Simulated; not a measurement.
Ba2IrO4:

```xyz
7
Lattice="-2.0165 2.0165 6.7184 2.0165 -2.0165 6.7184 2.0165 2.0165 -6.7184" Properties=species:S:1:pos:R:3 pbc="T T T"
Ir    0.0000    0.0000    0.0000
Ba    0.0000    0.0000    8.6680
Ba    0.0000    0.0000    4.7688
O     2.0165    0.0000    0.0000
O     0.0000    0.0000   11.3647
O     0.0000    0.0000    2.0720
O     0.0000    2.0165    0.0000
```

The cell is a database's computed one.

```yaml
Program: an electronic-structure code
Task: relaxation of cell and atoms
Functional: PBEsol
Potentials_or_basis: built-in PAW
Cutoff: "420 eV (not typed: the program's choice for these potentials)"
k_mesh: 9 × 9 × 9
Occupations: fermi-dirac, width 0.05 eV
Spin: no spin polarisation
```

At the start: volume 15.61 Å³/atom.

Problem. How do energy, volume and symmetry change on relaxing?

Solution. It ends after 7 steps and the volume is 14.95 Å³/atom (-4.3 %); space group I4/mmm (No. 139, to 0.05 Å).

Step by step:
```tsv
step	energy change (eV)	largest force (eV/Å)	volume (Å³)
1	0.0000	0.1560	109.28
2	-0.0882	0.0210	105.22
3	-0.0903	0.0133	104.76
4	-0.0903	0.0053	104.78
5	-0.0792	0.0048	104.78
6	-0.0798	0.0023	104.63
7	-0.0793	0.0023	104.63
```

Final structure:
```
Ir Ba O
1.0
    -1.99122    1.99122    6.59693
     1.99122   -1.99122    6.59693
     1.99122    1.99122   -6.59693
Ir Ba O
1 2 4
Direct
  0.00000 0.00000 0.00000
  0.64534 0.64534 0.00000
  0.35466 0.35466 0.00000
  0.00000 0.50000 0.50000
  0.84473 0.84473 0.00000
  0.15527 0.15527 0.00000
  0.50000 0.00000 0.50000
```

Caveat: the plane-wave basis is chosen anew once the cell has moved, so the energies of steps on either side of that aren't comparable; the pressure holds a Pulay correction of +0.5 GPa for the finite cutoff; an odd number of electrons without spin polarisation forces a metal; a magnetic or distorted state may lie lower; the PAW data sets come from PBE, with cores solved anew for the run's functional, which leaves a small shift of forces and pressure.

The PBEsol cell relaxation behind this (7 atoms in its input) needed 62 s of wall time on 4 threads of Arm Neoverse V1, with a peak memory of 0.64 GiB. The command was `dft run input.yaml --threads 4 --pin off --max-ram 11264MiB --backend cpu --events-out ev --progress --plain --runs-dir out`. The host was shared, so the time is rough. The program was a development build.
